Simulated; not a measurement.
# Ni$_{3}$Se$_{2}$ (R32)

Computed with DFT r2SCAN, scalar-relativistic, plane waves, PAW.

Plane waves to 500 eV, a k mesh through Γ of 12×12×12 on the computed 5-atom cell and Gaussian smearing (0.10 eV); no spin polarisation.

The structure is relaxed at this level of theory with its symmetry kept. Whether it is the stable form of this composition wasn't checked.

It takes space group R32 (No. 155, trigonal). Conventional cell: a = 5.978 Å, b = 5.978 Å, c = 7.206 Å, α = 90.00°, β = 90.00°, γ = 120.00°. Around Ni (site symmetry 2) lie 4 Se at 2.36 to 2.37 Å and 4 Ni at 2.56 Å. Around Se (site symmetry 3) lie 6 Ni at 2.36 to 2.37 Å.

```
Volume per atom                                                   : 14.87 Å³
Formation energy from the elements' standard states (uncorrected) : -0.289 eV/atom
Generalised Kohn–Sham band gap                                    : none (metal)
Density of states at the Fermi level                              : 2.14 states/eV per cell
Löwdin character within 0.5 eV of the Fermi level                 : Ni 3d 68 %, Se 4p 25 %
Bader charges (e)                                                 : Ni (3 in the cell) 0.28, Se (2 in the cell) -0.42
```

A ferromagnetic start lost its moments in a first run, so spin was left out; other magnetic orders weren't tried.

Cost: 1 run of about 12 core-minutes, on Arm Neoverse V1 (shared hosts).